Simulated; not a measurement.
**GaP: equation of state with r2SCAN**

Crystal: GaP.

```
CELL_PARAMETERS angstrom
3.84172 0.00000 0.00000
-1.92086 3.32703 0.00000
0.00000 0.00000 6.33293
ATOMIC_POSITIONS crystal
Ga 0.33333 0.66667 0.00005
Ga 0.66667 0.33333 0.50005
P 0.33333 0.66667 0.37395
P 0.66667 0.33333 0.87395
```

Measurements of this composition are mostly on another form, of space group No. 216.

```
Program             : unnamed code
Task                : equation of state
Functional          : r2SCAN
Potentials or basis : built-in PAW
Cutoff              : 500 eV
Density cutoff      : 2000 eV
k mesh              : 8 × 8 × 4
Occupations         : fermi-dirac, width 0.05 eV
Spin                : no spin polarisation
```

```yaml
Equilibrium_volume: 20.25 Å³/atom
Bulk_modulus_at_fixed_shape_and_positions: 87 GPa
Pressure_derivative_of_the_bulk_modulus: 4.4
```

Energy against volume, from the lowest point:
```csv
volume (Å³/atom),energy (meV/atom)
19.022,22.86
19.427,9.92
19.831,2.48
20.236,0.00
20.641,1.95
21.046,7.89
21.450,17.41
```

All runs of the series together: 56 s on 2 threads of Arm Neoverse V1, on a shared host.

Caveat: the cell was scaled at fixed shape and fractional positions, which overstates the stiffness of a crystal with free parameters, most of all of layers and chains; the PAW data sets were made with another functional, which shifts forces and pressure a little.
